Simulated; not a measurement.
**TiCo3: relaxed-ion elastic tensor**

Computed with an electronic-structure code, DFT PBE, scalar-relativistic, plane waves, PAW. Settings: 420 eV plane-wave cutoff, Γ-centred 12×12×12 mesh, Gaussian smearing of 0.20 eV. Collinear spin, site moments -0.4, 1.1, 1.1, 1.1 μB.

The cell, relaxed at this level:
```
Ti Co
1.0
     3.60403    0.00000    0.00000
     0.00000    3.60403    0.00000
     0.00000    0.00000    3.60403
Ti Co
1 3
Cartesian
  0.0000 0.0000 0.0000
  0.0000 1.8020 1.8020
  1.8020 0.0000 1.8020
  1.8020 1.8020 0.0000
```

It was relaxed at this level from a cell as deposited in COD. In a metal, frequencies and elastic constants depend on the k mesh and the smearing, soft modes and shear constants most.

(1) Give the relaxed-ion elastic constants (GPa, Voigt order xx yy zz yz xz xy, on the Cartesian axes of the cell above).

(2) Is the crystal stable against homogeneous strain?

(3) And the moduli of a polycrystal (Hill averages)?

Answers

(1)
C11 = 249.5, C12 = 159.2, C13 = 159.2, C22 = 249.5, C23 = 159.2, C33 = 249.5, C44 = 124.6, C55 = 124.6, C66 = 124.6 GPa; the others vanish.

(2) Yes: the least eigenvalue of the tensor is 90.3 GPa.

(3) B = 189 GPa, G = 83 GPa, E = 217 GPa, ν = 0.31.

Cost: the PBE elastic-constant run behind this (4 atoms in its input) took 5.2 min of wall time on one thread of Intel Xeon Platinum 8488C (Sapphire Rapids), with a peak memory of 1.1 GiB. Command: `dft run input.yaml --threads 1 --pin off --max-ram 2560MiB --backend cpu --events-out ev --progress --plain --runs-dir out`. The host was shared, and the program was a development build.
